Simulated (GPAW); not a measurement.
## TaSeS in GPAW: convergence with density grid spacing (A)

Input of the first run (density grid spacing (A) 0.24); the others differ in this setting and in those tied to it:

The input run.py:

```python
from ase.dft.bandgap import bandgap
from ase.io import read, write
from ase.units import GPa
from gpaw import GPAW, PW

atoms = read('POSCAR')

calc = GPAW(mode=PW(600),
            h=0.24,
            xc='LDA',
            kpts={'size': (7, 7, 3), 'gamma': True},
            occupations={'name': 'fermi-dirac', 'width': 0.05},
            nbands=25,
            convergence={'density': 1e-05, 'energy': 1e-05},
            maxiter=100,
            txt='gpaw.txt')
atoms.calc = calc
energy = atoms.get_potential_energy()
forces = atoms.get_forces()
stress = atoms.get_stress()
calc.write('gs.gpw')
write('result.traj', atoms)
print(f'Energy: {energy:.6f} eV')
print('Forces (eV/A):')
print(forces.round(4))
print('Stress (GPa):', (stress / GPa).round(3))
print('Fermi level:', round(calc.get_fermi_level(), 4), 'eV')
print(f'Gap: {bandgap(calc)[0]:.4f} eV, direct: {bandgap(calc, direct=True)[0]:.4f} eV')
```

Contents of POSCAR:

```
TaSeS
1.0
    3.4333277683      0.0000000000      0.0000000000
   -1.7166638842      2.9733490669      0.0000000000
    0.0000000000      0.0000000000      6.3999500000
Ta Se S
1 1 1
Direct
    0.0000000000      0.0000000000      0.0105970000
    0.6666666667      0.3333333333      0.7439080000
    0.3333333333      0.6666666667      0.2454950000
```

Potentials or basis: the program's PAW data sets (release 1.2.1) made for this functional, pw.

Run with:

```sh
$ OMP_NUM_THREADS=1 python run.py
```

The cell comes from a database or a generator and needn't be the stable form of this composition.

Hardware: 1 thread of Arm Neoverse V2, on a shared host.

| density grid spacing (A) | energy less the tightest run, at zero smearing (meV/atom) | pressure (GPa) | SCF cycles | CPU time (s) | peak memory (GiB) |
| --- | --- | --- | --- | --- | --- |
| 0.24 | 0.86 | -7.11 | 11 | 13 | 0.16 |
| 0.2 | -0.06 | -7.05 | 11 | 15 | 0.16 |
| 0.17 | 0.00 | -7.05 | 11 | 21 | 0.17 |
| 0.15 | 0.00 | -7.05 | 11 | 26 | 0.19 |
| 0.13 | 0.00 | -7.05 | 11 | 34 | 0.21 |
| 0.11 | 0.00 | -7.05 | 11 | 38 | 0.26 |
| 0.09 | 0.00 | -7.05 | 11 | 88 | 0.36 |

Against the tightest run, the energy stays within 1 meV/atom from 0.24 on; the pressure stays within 0.1 GPa from 0.24 on. The tightest run that finished is the yardstick and may itself not be fully converged.

Spin-orbit coupling is left out, which matters for the levels of Ta.
